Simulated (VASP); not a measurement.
Set up this calculation in VASP 6.6.1, as the native input.

- Task: single point
- Functional: LDA
- Potentials or basis: VASP PAW LDA potentials, release 64 (B, As)
- Cutoff: 520 eV
- k mesh: 9 × 9 × 6
- Occupations: gaussian, width 0.05 eV
- Spin: no spin polarisation
- Dipole correction: no
- Further INCAR settings: ALGO = Fast; EDIFF = 1e-06; NBANDS = 16

The structure of BAs lies in POSCAR:

```
BAs
1.0
    3.3909340058      0.0000000000      0.0000000000
   -1.6954670029      2.9366349916      0.0000000000
    0.0000000000      0.0000000000      5.6095460000
B As
2 2
Direct
    0.2822544623      0.5645089246      0.4281562638
    0.6666666667      0.3333333333      0.8746760000
    0.3333333333      0.6666666667      0.0003230000
    0.6666666667      0.3333333333      0.5003230000
```

The cell comes from a database or a generator and needn't be the stable form of this composition.

The cell isn't the ideal one: atom 1 (B) moved by (-0.300, +0.300) A along y and z.

The input as run:

INCAR

```
PREC = Accurate ; ENCUT = 520
EDIFF = 1E-6 ; ISMEAR = 0
SIGMA = 0.05 ; LREAL = F
LASPH = T ; NELM = 100
ALGO = Fast ; ISIF = 2
LWAVE = F ; LCHARG = T
LELF = T ; LVHAR = T
NBANDS = 16
```

KPOINTS

```
Automatic mesh
0
Gamma
  9 9 6
```

Potentials or basis: VASP PAW LDA potentials, release 64 (B, As).

The run is started by

```sh
$ cat potpaw_LDA.64/B/POTCAR potpaw_LDA.64/As/POTCAR > POTCAR
$ mpirun -np 1 vasp_std > vasp.out
```

It gave:

```
Pressure               : -0.3 GPa
Largest force          : 5.663 eV/Å
Band gap on the k mesh : none (metal or under the smearing width)
```

Caveat: forces of over 1 eV/Å show positions far from the minimum, so gaps and moduli don't describe the material at rest.

Wall time 59 s on 1 thread of Intel(R) Xeon(R) 6975P-C (Granite Rapids), on a shared host, peak memory 0.23 GiB.
